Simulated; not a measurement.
43Ca NMR of the central transition in CaLaAl3O7

Cell: a computed structure from the Materials Project (it need not be an observed phase), atoms as given.

```cif
data_CaLaAl3O7
_symmetry_space_group_name_H-M 'P2_1'
_symmetry_Int_Tables_number 4
_cell_length_a 5.2063
_cell_length_b 7.8755
_cell_length_c 7.8708
_cell_angle_alpha 90.000
_cell_angle_beta 90.756
_cell_angle_gamma 90.000
loop_
_atom_site_label
_atom_site_type_symbol
_atom_site_symmetry_multiplicity
_atom_site_Wyckoff_symbol
_atom_site_fract_x
_atom_site_fract_y
_atom_site_fract_z
Ca Ca 2 a 0.9870 0.6653 0.0791
La La 2 a 0.9866 0.3397 0.4047
Al5 Al 2 a 0.5418 0.8566 0.8972
Al7 Al 2 a 0.5389 0.1438 0.6104
Al9 Al 2 a 0.5005 0.5005 0.7494
O11 O 2 a 0.3162 0.5045 0.2433
O13 O 2 a 0.2054 0.8550 0.8838
O15 O 2 a 0.2024 0.1372 0.6019
O17 O 2 a 0.3099 0.8408 0.3468
O19 O 2 a 0.3031 0.1643 0.1651
O21 O 2 a 0.6907 0.9052 0.0939
O23 O 2 a 0.6950 0.0870 0.4169
```

One atom of each set is listed.

The numbers come from a DFT calculation (PBE, plane waves and PAW, scalar-relativistic, 420 eV cutoff, Γ-centred 5×3×3 k-points, Fermi–Dirac smearing 0.02 eV).

43Ca has I = 7/2 and Q = -40.80 mb (Pyykkö 2018); at 18.8 T its Larmor frequency is ν₀ = 53.9 MHz. Only the quadrupole interaction is simulated: positions count from each site's isotropic chemical shift, and J coupling is left out, as are shift anisotropy and dipolar coupling, which fast spinning averages.

(1) Simulate the second-order pattern (fast magic-angle spinning, Gaussian broadening 0.04 kHz) of site Ca (8 O at 2.43–3.01 Å).

Answers

(1) The calculation gives C_Q = 2.97 MHz and η = 0.30, so ν_Q = 0.212 MHz and the centre of gravity lies at -7.95 ppm (-0.429 kHz).

```json
{"offset (kHz)": "-1.109", "height": "0"}
{"offset (kHz)": "-1.081", "height": "1"}
{"offset (kHz)": "-1.053", "height": "5"}
{"offset (kHz)": "-1.025", "height": "8"}
{"offset (kHz)": "-0.997", "height": "8"}
{"offset (kHz)": "-0.968", "height": "8"}
{"offset (kHz)": "-0.940", "height": "9"}
{"offset (kHz)": "-0.912", "height": "9"}
{"offset (kHz)": "-0.884", "height": "9"}
{"offset (kHz)": "-0.856", "height": "9"}
{"offset (kHz)": "-0.828", "height": "10"}
{"offset (kHz)": "-0.799", "height": "10"}
{"offset (kHz)": "-0.771", "height": "16"}
{"offset (kHz)": "-0.743", "height": "32"}
{"offset (kHz)": "-0.715", "height": "42"}
{"offset (kHz)": "-0.687", "height": "47"}
{"offset (kHz)": "-0.658", "height": "54"}
{"offset (kHz)": "-0.630", "height": "71"}
{"offset (kHz)": "-0.602", "height": "96"}
{"offset (kHz)": "-0.574", "height": "87"}
{"offset (kHz)": "-0.546", "height": "72"}
{"offset (kHz)": "-0.517", "height": "66"}
{"offset (kHz)": "-0.489", "height": "63"}
{"offset (kHz)": "-0.461", "height": "61"}
{"offset (kHz)": "-0.433", "height": "61"}
{"offset (kHz)": "-0.405", "height": "62"}
{"offset (kHz)": "-0.376", "height": "63"}
{"offset (kHz)": "-0.348", "height": "66"}
{"offset (kHz)": "-0.320", "height": "71"}
{"offset (kHz)": "-0.292", "height": "82"}
{"offset (kHz)": "-0.264", "height": "100"}
{"offset (kHz)": "-0.235", "height": "99"}
{"offset (kHz)": "-0.207", "height": "79"}
{"offset (kHz)": "-0.179", "height": "68"}
{"offset (kHz)": "-0.151", "height": "62"}
{"offset (kHz)": "-0.123", "height": "57"}
{"offset (kHz)": "-0.094", "height": "47"}
{"offset (kHz)": "-0.066", "height": "18"}
{"offset (kHz)": "-0.038", "height": "2"}
{"offset (kHz)": "-0.010", "height": "0"}
```

Timing: the run behind this (24 atoms in its input) needed 60 s (wall time) on one thread of Intel Xeon Platinum 8375C (Ice Lake). Launch command: `dft run input.yaml --threads 1 --pin off --max-ram 2560MiB --backend cpu --events-out ev --progress --plain --runs-dir out`. The host was shared with other jobs. The program was a development build.
